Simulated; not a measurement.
# Choice of functional: BP

```
CELL_PARAMETERS angstrom
0.00000 2.26900 2.26900
2.26900 0.00000 2.26900
2.26900 2.26900 0.00000
ATOMIC_POSITIONS crystal
B 0.00000 0.00000 0.00000
P 0.75000 0.75000 0.75000
```

Atom numbers follow the list: B1, P2.

The cell is COD entry 9008835, as deposited and not checked against the literature; nothing was relaxed.

One fixed cell is solved with several functionals by LAPW (all electrons), scalar-relativistically. A positive pressure means that the functional wants a larger cell.

Numerical set-up: a Γ-centred 15×15×15 k mesh, Fermi–Dirac smearing of 0.05 eV, basis error target 1 meV/atom, no spin polarisation.

(1) Order the settings by the pressure that they give at this fixed cell, lowest first.
A. LDA
B. PBEsol
C. PBE
D. r²SCAN

## Answers

(1) A (-5.24 GPa), B (-2.01 GPa), D (-0.20 GPa), C (1.09 GPa).

Cost: 4 timed runs behind this (inputs of 2 atoms) needed 14 to 17 s of wall time each, on one thread of Intel Xeon Platinum 8259CL (Skylake/Cascade Lake), where recorded. Some hosts were shared with other jobs. The program was a development build.
